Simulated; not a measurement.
**Equation of state of AlIr**

```
Al Ir
1.0
     2.99455    0.00000    0.00000
     0.00000    2.99455    0.00000
     0.00000    0.00000    2.99455
Al Ir
1 1
Direct
  0.00000 0.00000 0.00000
  0.50000 0.50000 0.50000
```

Structure from Materials Project entry mp-1885 (possibly hypothetical), not relaxed further.

Spin–orbit coupling is left out, though it moves levels of the heavy atoms by tenths of an eV or more.

All numbers are computed: DFT, PBE, all-electron LAPW, scalar-relativistic; DFT, PBE, PAW with the program's default frozen-core files, scalar-relativistic.

For LAPW: a Γ-centred 14×14×14 k mesh, Fermi–Dirac smearing of 0.05 eV, basis error target 0.5 meV/atom, no spin polarisation. PAW takes a cutoff of 420 eV at this cell. The runs share mesh, smearing and spin set-up. Plane-wave (PAW) pressures include the program's estimate of the Pulay term.

The cell above is scaled evenly, with fractional coordinates and shape held.

```tsv
V/V(cell)	V (Å³/atom)	P, LAPW (GPa)	P, PAW (GPa)	free energy over the lowest listed, PAW (meV/atom)
0.9600	12.890	16.32	16.38	39.8
0.9800	13.158	?	?	?
1.0000	13.427	5.06	5.09	4.5
1.0200	13.695	0.29	0.31	0.0
1.0400	13.964	-3.99	-3.98	3.1
```

Problem. Fill in the row V/V(cell) = 0.9800.

Solution. P, LAPW (GPa) = 10.39, P, PAW (GPa) = 10.43, free energy over the lowest listed, PAW (meV/atom) = 17.4.

Problem. What do Birch–Murnaghan fits to the pressures give?

Solution. LAPW: V0 = 13.71 Å³/atom, B0 = 229 GPa, B0′ = 4.5; PAW: V0 = 13.71 Å³/atom, B0 = 230 GPa, B0′ = 4.5.

PAW's V0 lies 0.01 % from the all-electron value and its B0 0.2 %. Symmetry fixes shape and coordinates here, so this is the relaxed modulus.

Run times: 10 timed runs behind this (inputs of 2 atoms) needed 2.2 to 24 s of wall time each (median 15 s), on one thread of Intel Xeon Platinum 8581C (Emerald Rapids). Launch command: `dft run input.yaml --threads 1 --pin off --max-ram 2048MiB --backend cpu --events-out ev --progress --plain --runs-dir out`. The hosts were shared with other jobs. The program was a development build.
